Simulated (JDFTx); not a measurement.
# BeSe (F-43m) in JDFTx: reference runs

Aim: a first look at BeSe with PBEsol, on the cell as given.

All numbers are computed with JDFTx 1.7.0 (patched build); they aren't measurements. Logs are shortened: lines on timing, memory, paths and dates and some standing lists are left out, and cuts for length are marked. The log counts tension as positive stress, the text compression.

## Step 1: The structure

Symmetry: F-43m, No. 216, cubic system. Conventional cell: a = 5.070 Å, b = 5.070 Å, c = 5.070 Å, α = 90.00°, β = 90.00°, γ = 90.00°. Se (site symmetry -43m) has 4 Be at 2.20 Å as nearest neighbours. Around Be (site symmetry -43m) lie 4 Se at 2.20 Å.

## Step 2: Single point, PBEsol

BeSe.in reads:

```
lattice \
    0.0000000000     4.7904557259     4.7904557259 \
    4.7904557259     0.0000000000     4.7904557259 \
    4.7904557259     4.7904557259     0.0000000000
coords-type Lattice
ion Se     0.7500000000     0.7500000000     0.7500000000 1
ion Be     0.0000000000     0.0000000000     0.0000000000 1

ion-species pseudo/Se.upf
ion-species pseudo/Be.upf
elec-cutoff 44 352
elec-ex-corr gga-PBEsol
kpoint-folding 9 9 9
elec-smearing Fermi 0.0018374661
elec-n-bands 16
electronic-SCF nIterations 100 energyDiffThreshold 1e-09
electronic-minimize nIterations 30 energyDiffThreshold 1e-7
converge-empty-states yes
forces-output-coords Cartesian

dump-name run.$VAR
dump End Ecomponents EigStats BandEigs Kpoints Forces Stress
```

Potentials or basis: PseudoDojo-SR-PBEsol-0.4.1-standard with smoothed tails.

On the command line:

```console
$ jdftx -c 1 -i BeSe.in -o BeSe.out
```

Log:

```text
*************** JDFTx 1.7.0 (patched build) ***************

Input parsed successfully to the following command list (including defaults):
[... the input with its defaults ...]

---------- Setting up symmetries ----------

Found 48 point-group symmetries of the bravais lattice
Found 24 space-group symmetries with basis
Applied RMS atom displacement 0 bohrs to make symmetries exact.

---------- Initializing the Grid ----------
R =
[            0      4.79046      4.79046  ]
[      4.79046            0      4.79046  ]
[      4.79046      4.79046            0  ]
unit cell volume = 219.867
G =
[  -0.655802   0.655802   0.655802  ]
[   0.655802  -0.655802   0.655802  ]
[   0.655802   0.655802  -0.655802  ]
Minimum fftbox size, Smin = [  60  60  60  ]
Chosen fftbox size, S = [  60  60  60  ]

---------- Initializing tighter grid for wavefunction operations ----------
R =
[            0      4.79046      4.79046  ]
[      4.79046            0      4.79046  ]
[      4.79046      4.79046            0  ]
unit cell volume = 219.867
G =
[  -0.655802   0.655802   0.655802  ]
[   0.655802  -0.655802   0.655802  ]
[   0.655802   0.655802  -0.655802  ]
Minimum fftbox size, Smin = [  44  44  44  ]
Chosen fftbox size, S = [  48  48  48  ]

---------- Exchange Correlation functional ----------
Initalized PBEsol GGA exchange.
Initalized PBEsol GGA correlation.

---------- Setting up pseudopotentials ----------
Width of ionic core gaussian charges (only for fluid interactions / plotting) set to 0

Reading pseudopotential file 'pseudo/Se.upf':
  'Se' pseudopotential, 'PBESOL' functional
  Generated using ONCVPSP code by D. R. Hamann
  16 valence electrons, 3 orbitals, 6 projectors, 1001 radial grid points, with lMax = 2
    3D    l: 2   occupation: 10.0   eigenvalue: -1.952113
    4S    l: 0   occupation:  2.0   eigenvalue: -0.635470
    4P    l: 1   occupation:  4.0   eigenvalue: -0.239251
  Core radius for overlap checks: 1.83 bohrs.

Reading pseudopotential file 'pseudo/Be.upf':
  'Be' pseudopotential, 'PBESOL' functional
  Generated using ONCVPSP code by D. R. Hamann
  4 valence electrons, 2 orbitals, 4 projectors, 1001 radial grid points, with lMax = 1
    1S    l: 0   occupation:  2.0   eigenvalue: -3.875373
    2S    l: 0   occupation:  2.0   eigenvalue: -0.203711
  Core radius for overlap checks: 1.30 bohrs.

Initialized 2 species with 2 total atoms.

Folded 1 k-points by 9x9x9 to 729 k-points.

---------- Setting up k-points, bands, fillings ----------
Adding inversion symmetry to k-mesh for non-inversion-symmetric unit cell.
Reduced to 35 k-points under symmetry.
Computing the number of bands and number of electrons
Calculating initial fillings.
nElectrons:  20.000000   nBands: 16   nStates: 35

----- Setting up reduced wavefunction bases (one per k-point) -----
average nbasis = 3064.468 , ideal nbasis = 3065.021

---------- Setting up ewald sum ----------
Optimum gaussian width for ewald sums = 2.175742 bohr.
Real space sum over 1331 unit cells with max indices [  5  5  5  ]
Reciprocal space sum over 2197 terms with max indices [  6  6  6  ]

---------- Allocating electronic variables ----------
Initializing wave functions:  linear combination of atomic orbitals
Note: number of bands (16) exceeds available atomic orbitals (11)
Se pseudo-atom occupations:   s ( 2 )  p ( 4 )  d ( 10 )
Be pseudo-atom occupations:   s ( 2 2 )
	FillingsUpdate:  mu: +0.395897416  nElectrons: 20.000000
LCAOMinimize: Iter:   0  F: -125.1800417063030437  |grad|_K:  1.902e-03  alpha:  1.000e+00
	FillingsUpdate:  mu: +0.382475391  nElectrons: 20.000000
LCAOMinimize: Iter:   1  F: -125.1910797751662869  |grad|_K:  7.071e-05  alpha:  6.638e-01  linmin:  2.434e-03  cgtest: -1.975e-02
	FillingsUpdate:  mu: +0.382704704  nElectrons: 20.000000
LCAOMinimize: Iter:   2  F: -125.1911000264336735  |grad|_K:  2.227e-06  alpha:  9.040e-01  linmin: -7.864e-03  cgtest:  1.186e-01
LCAOMinimize: Encountered beta<0, resetting CG.
	FillingsUpdate:  mu: +0.382729185  nElectrons: 20.000000
LCAOMinimize: Iter:   3  F: -125.1911000418781015  |grad|_K:  3.154e-07  alpha:  6.952e-01  linmin: -1.064e-06  cgtest:  7.255e-05
	FillingsUpdate:  mu: +0.382727572  nElectrons: 20.000000
LCAOMinimize: Iter:   4  F: -125.1911000422944369  |grad|_K:  5.873e-09  alpha:  9.354e-01  linmin:  4.857e-03  cgtest: -6.937e-02
LCAOMinimize: Converged (|Delta F|<1.000000e-06 for 2 iters).

-------- Electronic minimization -----------
Will mix electronic density at each iteration.
	FillingsUpdate:  mu: +0.382727572  nElectrons: 20.000000
	FillingsUpdate:  mu: +0.343001841  nElectrons: 20.000000
SCF: Cycle:  0   F: -125.303460687086684   dF: -1.124e-01   |Residual|: 1.642e-01   |deigs|: 2.533e-01
	FillingsUpdate:  mu: +0.338047491  nElectrons: 20.000000
SCF: Cycle:  1   F: -125.337299789698179   dF: -3.384e-02   |Residual|: 5.872e-02   |deigs|: 4.031e-02
	FillingsUpdate:  mu: +0.337912138  nElectrons: 20.000000
SCF: Cycle:  2   F: -125.341067682568379   dF: -3.768e-03   |Residual|: 1.326e-02   |deigs|: 1.695e-02
	FillingsUpdate:  mu: +0.340184153  nElectrons: 20.000000
SCF: Cycle:  3   F: -125.341159524831156   dF: -9.184e-05   |Residual|: 2.456e-03   |deigs|: 5.404e-03
	FillingsUpdate:  mu: +0.340538131  nElectrons: 20.000000
SCF: Cycle:  4   F: -125.341161634924475   dF: -2.110e-06   |Residual|: 1.103e-03   |deigs|: 6.130e-04
	FillingsUpdate:  mu: +0.340659404  nElectrons: 20.000000
SCF: Cycle:  5   F: -125.341161960445319   dF: -3.255e-07   |Residual|: 1.457e-04   |deigs|: 1.112e-04
	FillingsUpdate:  mu: +0.340686533  nElectrons: 20.000000
SCF: Cycle:  6   F: -125.341162009016116   dF: -4.857e-08   |Residual|: 7.159e-05   |deigs|: 4.582e-05
	FillingsUpdate:  mu: +0.340693034  nElectrons: 20.000000
SCF: Cycle:  7   F: -125.341162023949181   dF: -1.493e-08   |Residual|: 1.214e-05   |deigs|: 1.936e-05
	FillingsUpdate:  mu: +0.340695312  nElectrons: 20.000000
SCF: Cycle:  8   F: -125.341162028822055   dF: -4.873e-09   |Residual|: 5.679e-06   |deigs|: 1.887e-05
	FillingsUpdate:  mu: +0.340694616  nElectrons: 20.000000
SCF: Cycle:  9   F: -125.341162030275015   dF: -1.453e-09   |Residual|: 1.935e-06   |deigs|: 4.209e-05
	FillingsUpdate:  mu: +0.340695050  nElectrons: 20.000000
SCF: Cycle: 10   F: -125.341162030823966   dF: -5.490e-10   |Residual|: 7.205e-07   |deigs|: 3.288e-05
	FillingsUpdate:  mu: +0.340695125  nElectrons: 20.000000
SCF: Cycle: 11   F: -125.341162030985814   dF: -1.618e-10   |Residual|: 2.777e-07   |deigs|: 2.472e-05
SCF: Converged (|Delta E|<1.000000e-09 for 2 iters).

Setting wave functions to eigenvectors of Hamiltonian
Converging empty states (this may take a while): |deigs|: 9.414e-04

# Stress tensor in Cartesian coordinates [Eh/a0^3]:
[ -0.000102624            0            0  ]
[            0 -0.000102624            0  ]
[            0            0 -0.000102624  ]

# Ionic positions in lattice coordinates:
ion Se   0.750000000000000   0.750000000000000   0.750000000000000 1
ion Be   0.000000000000000   0.000000000000000   0.000000000000000 1

# Forces in Cartesian coordinates:
force Se  -0.000000000000000   0.000000000000000  -0.000000000000000 1
force Be   0.000000000000000  -0.000000000000000  -0.000000000000000 1

# Energy components:
   Eewald =      -70.4385117800540144
       EH =       38.1324863693568830
     Eloc =     -100.7426061593792781
      Enl =      -62.6364366932443986
      Exc =      -26.3840650510005474
 Exc_core =        9.7100871849855164
       KE =       87.0178840983500095
-------------------------------------
     Etot =     -125.3411620309857994
       TS =        0.0000000000000211
-------------------------------------
        F =     -125.3411620309858137

IonicMinimize: Iter:   0  F: -125.341162030985814  |grad|_K:  5.196e-36
IonicMinimize: Converged (|grad|_K<1.000000e-04).

#--- Lowdin population analysis ---
# oxidation-state Se -1.019
# oxidation-state Be +1.353

Dumping 'run.eigStats' ...
	eMin: -3.331165 at state 0 ( [ +0.000000 +0.000000 +0.000000 ] spin 0 )
	HOMO: +0.295697 at state 0 ( [ +0.000000 +0.000000 +0.000000 ] spin 0 )
	mu  : +0.340695
	LUMO: +0.386805 at state 23 ( [ +0.000000 +0.444444 +0.444444 ] spin 0 )
	eMax: +0.867136 at state 23 ( [ +0.000000 +0.444444 +0.444444 ] spin 0 )
	HOMO-LUMO gap: +0.091108
	Optical gap  : +0.167070 at state 0 ( [ +0.000000 +0.000000 +0.000000 ] spin 0 )
Done!
[note: the Lowdin charges miss the electrons that lie outside the files' atomic orbitals]
[note: mu as printed may lie anywhere between the filled and the empty levels]
```

Run time: 85 s. Hardware: 1 thread of Intel Xeon at 2.70GHz, shared host; peak memory 0.14 GiB.

Results:

- Free energy: -3410.7068 eV
- Pressure: 3.0 GPa
- Band gap on the k mesh: 2.48 eV, indirect (least direct gap 4.55 eV)

Caveat: an odd mesh through Γ misses points on the zone boundary, where band edges often lie.
